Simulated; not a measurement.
**Ba$_{2}$CuTeO$_{6}$: relaxation**

The input file (plane waves):

```yaml
crystal:
  lattice:
    - [0.0, 5.606978, 0.0]
    - [5.606978, 0.0, 0.0]
    - [2.803489, 2.803489, -4.334192]
  atoms:
    - { symbol: Cu, position: [0.0, 0.0, 0.0] }
    - { symbol: O, position: [0.244, 0.263, 0.0] }
    - { symbol: O, position: [0.263, 0.756, 0.0] }
    - { symbol: O, position: [0.756, 0.737, 0.0] }
    - { symbol: O, position: [0.737, 0.244, 0.0] }
    - { symbol: Te, position: [0.5, 0.5, 0.0] }
    - { symbol: O, position: [0.281, 0.281, 0.438] }
    - { symbol: O, position: [0.719, 0.719, 0.562] }
    - { symbol: Ba, position: [0.75, 0.25, 0.5] }
    - { symbol: Ba, position: [0.25, 0.75, 0.5] }
  symmetry: { tolerance: 0.0003 }
kpoints:
  mp_grid: { grid: [4, 4, 4], shift: [0, 0, 0] }
magnetization:
  spin_polarized: false
scf:
  occupations: { method: fermi_dirac }
  lower_state_search: "off"
hamiltonian:
  pseudopotentials: { kind: paw }
  xc: pbe
basis:
  ecutwfc: 420
  fft_grid_basis: typed
relax:
  max_steps: 80
  cell: { p_target: 0.0 }
  f_tol: 0.03
output:
  forces: true
  stress: true
  eigenvalues: true
  bader: false
  populations: true
  elf: true
  write_potential: true
  volumetric_format: npy
  dos:
    e_range: [-12, 8]
    de: 0.05
    projected: { site_lists: { Ba: [Ba], Cu: [Cu], O: [O], Te: [Te] } }
  write_density: true
checkpoint:
  read: saved_state
```

Run with:

```bash
dft run input.yaml --threads 2 --pin off --max-ram 3584MiB --backend cpu --events-out ev --progress --plain --runs-dir out
```

Origin of the cell: a database entry, scaled a little.

The smearing width isn't typed, so it takes its default of 0.1 eV.

The saved state is a converged single point of the same cell.

Steps («new basis» is an SCF on plane waves selected anew at the same cell):

| step | ΔF (meV/atom) | max force component (eV/Å) | P (GPa) | volume (Å³) | SCF iterations | step was |
| --- | --- | --- | --- | --- | --- | --- |
| 1 | 0.0 | 0.899 | 5.43 | 136.26 | 6 | accepted |
| 2 | -8.4 | 0.227 | -0.24 | 141.70 | 8 | accepted |
| 3 | -9.0 | 0.108 | -0.13 | 141.22 | 6 | accepted |
| 4 | -9.4 | 0.011 | 0.00 | 140.73 | 6 | accepted |
| 5 | -11.3 | 0.010 | 0.20 | 140.73 | 8 | new basis |
| 6 | -11.2 | 0.010 | 0.00 | 141.03 | 6 | accepted |
| 7 | -11.2 | 0.008 | -0.06 | 141.14 | 7 | accepted |
| 8 | -11.2 | 0.008 | -0.05 | 141.20 | 7 | accepted |
| 9 | -11.2 | 0.006 | -0.04 | 141.25 | 7 | accepted |
| 10 | -9.4 | 0.124 | 0.02 | 141.91 | 11 | rejected |
| 11 | -11.2 | 0.043 | 0.08 | 141.35 | 12 | accepted |
| 12 | -11.2 | 0.011 | 0.12 | 141.35 | 7 | accepted |
| 13 | -11.0 | 0.005 | -0.23 | 141.88 | 8 | rejected |
| 14 | -11.2 | 0.001 | 0.00 | 141.45 | 10 | accepted |
| 15 | -11.4 | 0.001 | 0.02 | 141.45 | 6 | new basis |
| 16 | -11.4 | 0.001 | 0.00 | 141.57 | 7 | accepted |
| 17 | -11.5 | 0.001 | 0.00 | 141.57 | 7 | new basis |

Step 1, with forces in eV/Å:

```xyz
10
Lattice="0.000 5.607 0.000 5.607 0.000 0.000 2.803 2.803 -4.334" Properties=species:S:1:pos:R:3:forces:R:3 pbc="T T T" step=1
Cu    0.000    0.000    0.000    0.000    0.000    0.000
O     1.475    1.368    0.000   -0.400   -0.407    0.000
O     4.239    1.475    0.000    0.407   -0.400    0.000
O     4.132    4.239    0.000    0.400    0.407    0.000
O     1.368    4.132    0.000   -0.407    0.400    0.000
Te    2.803    2.803    0.000    0.000    0.000    0.000
O     2.803    2.803   -1.898    0.000    0.000   -0.899
O     5.607    5.607   -2.436    0.000    0.000    0.899
Ba    2.803    5.607   -2.167    0.000    0.000    0.000
Ba    5.607    2.803   -2.167    0.000    0.000    0.000
```

Step 2, with forces in eV/Å:

```xyz
10
Lattice="0.000 5.663 0.000 5.663 0.000 0.000 2.832 2.832 -4.418" Properties=species:S:1:pos:R:3:forces:R:3 pbc="T T T" step=2
Cu    0.000    0.000    0.000    0.000    0.000    0.000
O     1.477    1.379    0.000   -0.116   -0.127    0.000
O     4.284    1.477    0.000    0.127   -0.116    0.000
O     4.186    4.284    0.000    0.116    0.127    0.000
O     1.379    4.186    0.000   -0.127    0.116    0.000
Te    2.832    2.832    0.000    0.000    0.000    0.000
O     2.832    2.832   -1.932    0.000    0.000   -0.227
O     5.663    5.663   -2.486    0.000    0.000    0.227
Ba    2.832    5.663   -2.209    0.000    0.000    0.000
Ba    5.663    2.832   -2.209    0.000    0.000    0.000
```

Step 3, with forces in eV/Å:

```xyz
10
Lattice="0.000 5.661 0.000 5.661 0.000 0.000 2.830 2.830 -4.407" Properties=species:S:1:pos:R:3:forces:R:3 pbc="T T T" step=3
Cu    0.000    0.000    0.000    0.000    0.000    0.000
O     1.476    1.374    0.000   -0.065   -0.072    0.000
O     4.286    1.476    0.000    0.072   -0.065    0.000
O     4.184    4.286    0.000    0.065    0.072    0.000
O     1.374    4.184    0.000   -0.072    0.065    0.000
Te    2.830    2.830    0.000    0.000    0.000    0.000
O     2.830    2.830   -1.938    0.000    0.000   -0.108
O     5.661    5.661   -2.469    0.000    0.000    0.108
Ba    2.830    5.661   -2.204    0.000    0.000    0.000
Ba    5.661    2.830   -2.204    0.000    0.000    0.000
```

Step 5, with forces in eV/Å:

```xyz
10
Lattice="0.000 5.657 0.000 5.657 0.000 0.000 2.829 2.829 -4.397" Properties=species:S:1:pos:R:3:forces:R:3 pbc="T T T" step=5
Cu    0.000    0.000    0.000    0.000    0.000    0.000
O     1.475    1.368    0.000   -0.007   -0.010    0.000
O     4.289    1.475    0.000    0.010   -0.007    0.000
O     4.182    4.289    0.000    0.007    0.010    0.000
O     1.368    4.182    0.000   -0.010    0.007    0.000
Te    2.829    2.829    0.000    0.000    0.000    0.000
O     2.829    2.829   -1.943    0.000    0.000    0.006
O     5.657    5.657   -2.453    0.000    0.000   -0.006
Ba    2.829    5.657   -2.198    0.000    0.000    0.000
Ba    5.657    2.829   -2.198    0.000    0.000    0.000
```

Step 11, with forces in eV/Å:

```xyz
10
Lattice="0.000 5.646 0.000 5.646 0.000 0.000 2.823 2.823 -4.434" Properties=species:S:1:pos:R:3:forces:R:3 pbc="T T T" step=11
Cu    0.000    0.000    0.000    0.000    0.000    0.000
O     1.506    1.329    0.000   -0.009   -0.016    0.000
O     4.318    1.506    0.000    0.016   -0.009    0.000
O     4.140    4.318    0.000    0.009    0.016    0.000
O     1.329    4.140    0.000   -0.016    0.009    0.000
Te    2.823    2.823    0.000    0.000    0.000    0.000
O     2.823    2.823   -1.940    0.000    0.000   -0.043
O     5.646    5.646   -2.493    0.000    0.000    0.043
Ba    2.823    5.646   -2.217    0.000    0.000    0.000
Ba    5.646    2.823   -2.217    0.000    0.000    0.000
```

Step 12, with forces in eV/Å:

```xyz
10
Lattice="0.000 5.640 0.000 5.640 0.000 0.000 2.820 2.820 -4.443" Properties=species:S:1:pos:R:3:forces:R:3 pbc="T T T" step=12
Cu    0.000    0.000    0.000    0.000    0.000    0.000
O     1.516    1.312    0.000    0.006    0.004    0.000
O     4.328    1.516    0.000   -0.004    0.006    0.000
O     4.124    4.328    0.000   -0.006   -0.004    0.000
O     1.312    4.124    0.000    0.004   -0.006    0.000
Te    2.820    2.820    0.000    0.000    0.000    0.000
O     2.820    2.820   -1.942    0.000    0.000   -0.011
O     5.640    5.640   -2.501    0.000    0.000    0.011
Ba    2.820    5.640   -2.222    0.000    0.000    0.000
Ba    5.640    2.820   -2.222    0.000    0.000    0.000
```

Step 17, with forces in eV/Å:

```xyz
10
Lattice="0.000 5.641 0.000 5.641 0.000 0.000 2.820 2.820 -4.450" Properties=species:S:1:pos:R:3:forces:R:3 pbc="T T T" step=17
Cu    0.000    0.000    0.000    0.000    0.000    0.000
O     1.523    1.307    0.000    0.001    0.000    0.000
O     4.334    1.523    0.000    0.000    0.001    0.000
O     4.118    4.334    0.000   -0.001    0.000    0.000
O     1.307    4.118    0.000    0.000   -0.001    0.000
Te    2.820    2.820    0.000    0.000    0.000    0.000
O     2.820    2.820   -1.943    0.000    0.000    0.001
O     5.641    5.641   -2.507    0.000    0.000   -0.001
Ba    2.820    5.641   -2.225    0.000    0.000    0.000
Ba    5.641    2.820   -2.225    0.000    0.000    0.000
```

```yaml
Free_energy_lowered_by: 11.5 meV/atom
Volume_change: 3.90 %
Final_pressure: 0.00 GPa
Relaxation_steps_listed: 17
```

Caveats: no moments, though an odd count or open d shells may carry them; no spin-orbit coupling, though heavy elements are present; the k mesh is coarse if the cell is a metal; the relaxation held the start's symmetry, so the end may be a saddle point.

It ran for 92 s on 2 threads of Arm Neoverse V1, with other jobs on the host, peak memory 0.53 GiB, from a saved density.
